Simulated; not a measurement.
SrN2: computed DOS

```cif
data_structure
_symmetry_space_group_name_H-M 'I4/mmm'
_symmetry_Int_Tables_number 139
_cell_length_a 3.8119
_cell_length_b 3.8119
_cell_length_c 6.2826
_cell_angle_alpha 90.000
_cell_angle_beta 90.000
_cell_angle_gamma 90.000
_cell_volume 91.29
loop_
_atom_site_label
_atom_site_type_symbol
_atom_site_symmetry_multiplicity
_atom_site_Wyckoff_symbol
_atom_site_fract_x
_atom_site_fract_y
_atom_site_fract_z
_atom_site_occupancy
Sr1 Sr 2 a 0.00000 0.00000 0.00000 1
N1 N 4 e 0.00000 0.00000 0.40240 1
```

The runs use the primitive cell with vectors (-1.906, 1.906, 3.141), (1.906, -1.906, 3.141), (1.906, 1.906, -3.141) Å, to which the k mesh refers.

The geometry is COD entry 1534678, unchecked; take it as a test cell.

These are results of DFT, PBEsol, all-electron LAPW, scalar-relativistic, not measurements.

The runs use a Γ-centred 11×11×11 k mesh, Fermi–Dirac smearing of 0.01 eV, basis error target 0.5 meV/atom, no spin polarisation.

States per eV and cell, averaged over 0.4 eV, from -11.0 to 4.0 eV, with energies (bin centres) from the Fermi level; empty bins are left out. 

| E (eV) | total |
| --- | --- |
| -10.9 | 0.90 |
| -10.5 | 2.68 |
| -10.1 | 1.42 |
| -7.7 | 1.63 |
| -7.3 | 3.50 |
| -6.9 | 4.64 |
| -6.5 | 2.37 |
| -6.1 | 2.87 |
| -2.5 | 0.14 |
| -2.1 | 0.33 |
| -1.7 | 0.50 |
| -1.3 | 0.77 |
| -0.9 | 1.02 |
| -0.5 | 1.20 |
| -0.1 | 1.42 |
| 0.3 | 2.02 |
| 0.7 | 1.79 |
| 1.1 | 1.04 |
| 1.5 | 0.24 |
| 1.9 | 0.31 |
| 2.3 | 0.41 |
| 2.7 | 0.56 |
| 3.1 | 0.78 |
| 3.5 | 1.14 |
| 3.9 | 1.26 |

Cost: the run behind this (3 atoms in its input) took 4.1 min (wall time) on one thread of Intel Xeon Platinum 8259CL (Skylake/Cascade Lake), with a peak memory of 1.6 GiB. Command: `dft run input.yaml --threads 1 --pin off --max-ram 4096MiB --backend cpu --events-out ev --progress --plain --runs-dir out`. The host was shared, and the program was a development build.
